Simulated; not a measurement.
# Te2Pd: a single-point run

The task is a single-point run on Te2Pd. The structure is shown as the input types it.

The COD entry's cell or inner coordinates are ideal or old and differ from later refinements, so a difference from it is no clean test against experiment.

Program: an electronic-structure code. Level of theory: density functional or hybrid calculation with the settings of its input, plane waves (as first typed). These are calculated values, not measurements.

2 further runs of the same task are left out: 2 that didn't finish.

## 1. The starting structure

The structure is trigonal, space group P-3m1 (No. 164). Conventional cell: a = 4.054 Å, b = 4.054 Å, c = 5.183 Å, α = 90.00°, β = 90.00°, γ = 120.00°. Te (site symmetry 3m) has 3 Pd at 2.71 Å as nearest neighbours. Pd (site symmetry -3m) has 6 Te at 2.71 Å as nearest neighbours.

Coordinates:

```
CELL_PARAMETERS angstrom
4.05363 0.00000 0.00000
-2.02681 3.51054 0.00000
0.00000 0.00000 5.18312
ATOMIC_POSITIONS crystal
Te 0.33333 0.66667 0.26316
Te 0.66667 0.33333 0.73684
Pd 0.00000 0.00000 0.00000
```

## 2. The run

Contents of input.yaml:

```yaml
crystal:
  lattice:
    - [4.0536264062, 0.0, 0.0]
    - [-2.0268132031, 3.5105434452, 0.0]
    - [0.0, 0.0, 5.1831204993]
  atoms:
    - { symbol: Te, position: [0.3333333333, 0.6666666667, 0.2631558242] }
    - { symbol: Te, position: [0.6666666667, 0.3333333333, 0.7368441758] }
    - { symbol: Pd, position: [0.0, 0.0, 0.0] }
kpoints:
  mp_grid: { grid: [6, 6, 4] }
hamiltonian:
  xc: r2scan
scf:
  occupations: { method: fermi_dirac, width: 0.02 }
  n_extra_bands: 4
  max_iter: 91
output:
  forces: true
  stress: true
  eigenvalues: true
basis:
  ecutwfc: 160
```

Command:

```bash
dft run input.yaml --threads 4 --pin off --max-ram 3686MiB --backend cpu --events-out ev --progress --plain --runs-dir out
```

What happens when this is run?

This run ends as converged, with warnings (cutoff below recommended). Its log warns: «basis.ecutwfc = 160 eV is below the records' recommended 500 eV ...»

Look at the input: basis.ecutwfc is 160. The cutoff lies far under what these potentials need. The potentials' recommended cutoff is 500 eV.

To check: delete basis.ecutwfc (the default then holds).

Of two timed runs behind this (inputs of 3 atoms), the shorter took 0.76 s of wall time and the longer 1.8 s, on 4 threads of Arm Neoverse V2. Among them: r2SCAN single point, 1.8 s. The hosts were shared, so the times are rough. The program was a development build.
